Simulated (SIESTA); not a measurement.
# ZrO2 (P2_1/c) in SIESTA: a run that goes wrong, beside a sound one

Two runs on ZrO2: the first has a flaw, the second is sound.

Everything below comes from runs of SIESTA 5.4.2. Logs are shortened: lines on timing, memory, paths and dates and some standing lists are left out, and cuts for length are marked.

**Experimental background.**

From “The Role of Oxygen Vacancies in Phase Transition and the Optical Absorption Properties within Nanocrystalline ZrO2”, 2024, pmc:11173411, for a bulk crystal of ZrO2: band gap 5.83 eV (direct).

How close the calculation comes is told below.

### 1 The crystal as given

The structure is monoclinic, space group P2_1/c (No. 14). The conventional cell has a = 5.149 Å, b = 5.202 Å, c = 5.323 Å, α = 90.00°, β = 99.16°, γ = 90.00°. Zr (site symmetry 1) is surrounded by 7 O at 2.05 to 2.27 Å. O (site symmetry 1) is surrounded by 3 Zr at 2.05 to 2.16 Å. O (site symmetry 1) has 4 Zr at 2.15 to 2.27 Å as nearest neighbours.

### 2 A run with an altered input

The input, run.py:

```python
from ase.io import read
from ase.calculators.siesta import Siesta
from ase.units import Ry, GPa

atoms = read("POSCAR")

fdf = {
    'SCFMustConverge': False,
    'OccupationFunction': 'FD',
    'ElectronicTemperature': '0.05 eV',
    'MaxSCFIterations': '60',
    'SCF.Mixer.Method': 'Pulay',
    'SCF.Mixer.Weight': '0.25',
    'SCF.Mixer.History': '8',
    'SCF.DM.Tolerance': '5.0e-05',
    'SCF.H.Tolerance': '1.0e-03 eV',
    'WriteForces': 'true',
    'Charge.Mulliken': 'end',
    'PAO.Basis': ['Zr.1 5', 'n=4 0 2', '  3.497 0.000', 'n=5 0 2', '  9.041 0.000', 'n=4 1 2', '  4.057 0.000', 'n=5 1 1', '  9.041', 'n=4 2 2', '  7.356 0.000'],
    'Mesh.Cutoff': '800 eV',
}
calc = Siesta(
    label="ZrO2",
    command="siesta < PREFIX.fdf > PREFIX.out",
    pseudo_path="pseudos",
    pseudo_qualifier="",
    xc=('GGA', 'PBE'),
    basis_set="DZP",
    mesh_cutoff=800 * Ry,
    energy_shift=0.003 * Ry,
    kpts=[4, 4, 4],
    spin="non-polarized",
    fdf_arguments=fdf,
)
atoms.calc = calc

print(f"energy = {atoms.get_potential_energy():.6f} eV")
free = atoms.get_potential_energy(force_consistent=True)
print(f"free energy = {free:.6f} eV")
print("forces (eV/A):")
print(atoms.get_forces(apply_constraint=False).round(6))
print("stress (GPa, Voigt order, tension positive):", (atoms.get_stress() / GPa).round(4))
```

The input, POSCAR:

```
ZrO2
1.0
    5.1487000000      0.0000000000      0.0000000000
    0.0000000000      5.2023000000      0.0000000000
   -0.8477618041      0.0000000000      5.2551587544
Zr O
4 8
Direct
    0.2762000000      0.4603000000      0.7090000000
    0.7238000000      0.9603000000      0.7910000000
    0.7238000000      0.5397000000      0.2910000000
    0.2762000000      0.0397000000      0.2090000000
    0.0694000000      0.1685000000      0.8463000000
    0.9306000000      0.6685000000      0.6537000000
    0.9306000000      0.8315000000      0.1537000000
    0.0694000000      0.3315000000      0.3463000000
    0.4490000000      0.7441000000      0.9792000000
    0.5510000000      0.2441000000      0.5208000000
    0.5510000000      0.2559000000      0.0208000000
    0.4490000000      0.7559000000      0.4792000000
```

Potentials or basis: PseudoDojo 0.4 standard (PBE files), DZP (energy shift 0.003 Ry; two zetas on semicore shells).

On the command line:

```
python run.py
```

Standard output:

```text
Job completed
energy = -9130.404069 eV
free energy = -9130.404069 eV
forces (eV/A):
[[ 0.212812 -0.005442  0.249724]
 [-0.212812 -0.005442 -0.249724]
 [-0.212812  0.005442 -0.249724]
 [ 0.212812  0.005442  0.249724]
 [ 3.513298 -1.403601  0.147309]
 [-3.513298 -1.403601 -0.147309]
 [-3.513298  1.403601 -0.147309]
 [ 3.513298  1.403601  0.147309]
 [ 3.864747  3.875542  0.412984]
 [-3.864747  3.875542 -0.412984]
 [-3.864747 -3.875542 -0.412984]
 [ 3.864747 -3.875542  0.412984]]
stress (GPa, Voigt order, tension positive): [ -9.623  -24.002   -8.5358  -0.       0.4117   0.    ]
```

ZrO2.fdf:

```text
SystemName	ZrO2
SystemLabel	ZrO2

Charge.Mulliken	end
ElectronicTemperature	0.05 eV
MaxSCFIterations	60
Mesh.Cutoff	800 eV
OccupationFunction	FD
%block PAO.Basis
Zr.1 5
n=4 0 2
  3.497 0.000
[... 46 lines left out ...]
    3.4799303750069 2.80768131 1.5292511975304 1
    1.2448887229431 0.20653131 1.0983281796696 1
    -0.36014103480983 0.8765875500000001 4.44744085384872 2
    4.237198328659829 3.47773755 3.4352972777512796 2
    4.66107923070983 4.32571245 0.80771790055128 2
    0.06373986724017003 1.72456245 1.81986147664872 2
    1.48163794142528 3.87103143 5.14585145230848 2
    2.3954193524247205 1.26988143 2.73688667929152 2
    2.8193002544747205 1.3312685700000002 0.10930730209152 2
    1.9055188434752799 3.9324185700000003 2.51827207510848 2
%endblock AtomicCoordinatesAndAtomicSpecies
%block DM.InitSpin
%endblock DM.InitSpin

#KPoint grid
%block kgrid_Monkhorst_Pack
     4       0       0  0.0
     0       4       0  0.0
     0       0       4  0.0
%endblock kgrid_Monkhorst_Pack
```

ZrO2.out:

```text
Version         : 5.4.2

[... 6 lines left out ...]
 NOTE: Please see the manual for full details and compatibility measures.

reinit: Reading from standard input
reinit: Dumping input in INPUT_TMP.78305
************************** Dump of input data file ****************************
SystemName	ZrO2
SystemLabel	ZrO2
Charge.Mulliken	end
ElectronicTemperature	0.05 eV
MaxSCFIterations	60
Mesh.Cutoff	800 eV
[... 836 lines left out ...]

Mulliken Atomic Populations:
Atom #   charge [q] valence [e]  Species
     1     1.749077   10.250923  Zr.1
     2     1.749077   10.250923  Zr.1
     3     1.749078   10.250922  Zr.1
     4     1.749078   10.250922  Zr.1
     5    -0.821562    6.821562  O.2
     6    -0.821562    6.821562  O.2
     7    -0.821562    6.821562  O.2
     8    -0.821562    6.821562  O.2
     9    -0.927516    6.927516  O.2
    10    -0.927516    6.927516  O.2
    11    -0.927516    6.927516  O.2
    12    -0.927516    6.927516  O.2
 Total    -0.000000

Job completed
```

Run time: 26 s. Hardware: 1 thread of Intel Xeon 6975P-C (Granite Rapids), shared host; peak memory 0.23 GiB.

The run converged. The fault, put in on purpose: mesh cutoff in eV where Ry was meant (Mesh.Cutoff = 800 eV). The program ran through all the same, so the numbers look like a result but aren't the crystal's properties.

### 3 Single point, PBE

run.py: that of step 2 with these lines changed.

```diff
@@ -10,3 +10,3 @@
     'ElectronicTemperature': '0.05 eV',
-    'MaxSCFIterations': '60',
+    'MaxSCFIterations': '120',
     'SCF.Mixer.Method': 'Pulay',
@@ -19,3 +19,2 @@
     'PAO.Basis': ['Zr.1 5', 'n=4 0 2', '  3.497 0.000', 'n=5 0 2', '  9.041 0.000', 'n=4 1 2', '  4.057 0.000', 'n=5 1 1', '  9.041', 'n=4 2 2', '  7.356 0.000'],
-    'Mesh.Cutoff': '800 eV',
 }
```

POSCAR is that of step 2.

Potentials or basis: PseudoDojo 0.4 standard (PBE files), DZP (energy shift 0.003 Ry; two zetas on semicore shells).

On the command line:

```
python run.py
```

Run time: 3 min. Hardware: 1 thread of Intel Xeon 6975P-C (Granite Rapids), shared host; peak memory 0.86 GiB.

The run converged. Its results:

```
Free energy            : -9129.4149 eV
Pressure               : 10.5 GPa
Largest force          : 0.350 eV/Å
Band gap on the k mesh : 3.46 eV, indirect (least direct gap 3.54 eV)
```

Forces on the atoms (eV/Å):
```
Zr   0.248 -0.060  0.239
Zr  -0.248 -0.060 -0.239
Zr  -0.248  0.060 -0.239
Zr   0.248  0.060  0.239
O   -0.058  0.005 -0.137
O    0.058  0.005  0.137
O    0.058 -0.005  0.137
O   -0.058 -0.005 -0.137
O   -0.135 -0.098  0.061
O    0.135 -0.098 -0.061
O    0.135  0.098 -0.061
O   -0.135  0.098  0.061
```

Stress tensor (GPa, compression positive):
```
10.77  0.00  0.07
 0.00 10.94  0.00
 0.07  0.00  9.70
```

Levels at points of the mesh, in eV from the valence-band top:
```
           k point  band 44  band 45  band 46  band 47  band 48  band 49  band 50  band 51  band 52  band 53
(0.00, 0.00, 0.00)    -0.89    -0.60    -0.53    -0.25     0.00     3.84     4.14     4.46     4.71     4.79
(0.50, 0.00, 0.00)    -0.92    -0.75    -0.59    -0.44    -0.08     3.46     4.34     4.41     4.55     4.97
(0.00, 0.50, 0.00)    -1.09    -0.88    -0.88    -0.46    -0.46     4.34     4.34     4.68     4.68     5.06
(0.50, 0.50, 0.00)    -1.39    -0.97    -0.97    -0.59    -0.59     4.13     4.13     4.41     4.41     5.18
(0.00, 0.00, 0.50)    -1.07    -0.82    -0.82    -0.48    -0.48     4.06     4.06     4.31     4.31     5.26
(0.50, 0.00, 0.50)    -1.29    -0.96    -0.96    -0.50    -0.50     3.65     3.65     4.71     4.71     4.92
(0.00, 0.50, 0.50)    -0.93    -0.91    -0.91    -0.69    -0.69     4.15     4.15     4.30     4.30     5.01
(0.50, 0.50, 0.50)    -1.23    -1.06    -1.06    -0.73    -0.73     3.91     3.91     4.44     4.44     4.85
```

Caveat: the basis of atomic orbitals isn't converged, which shifts pressures, moduli and gaps.

### 4 How close it comes

Step 3. Against the measured direct gap of ZrO2, 5.83 eV (direct; quoted in “The Role of Oxygen Vacancies in Phase Transition and the Optical Absorption Properties within Nanocrystalline ZrO2”, 2024, pmc:11173411), the calculated 3.54 eV is off by -2.29 eV. Spin-orbit coupling on Zr is left out. The value is that of PBE in an atomic basis (PseudoDojo 0.4 standard (PBE files), DZP (energy shift 0.003 Ry; two zetas on semicore shells)), whose error adds to the functional's, on a finite k mesh, which can miss the band edges, without temperature or zero-point motion. Semilocal functionals fall short of measured gaps as a rule.
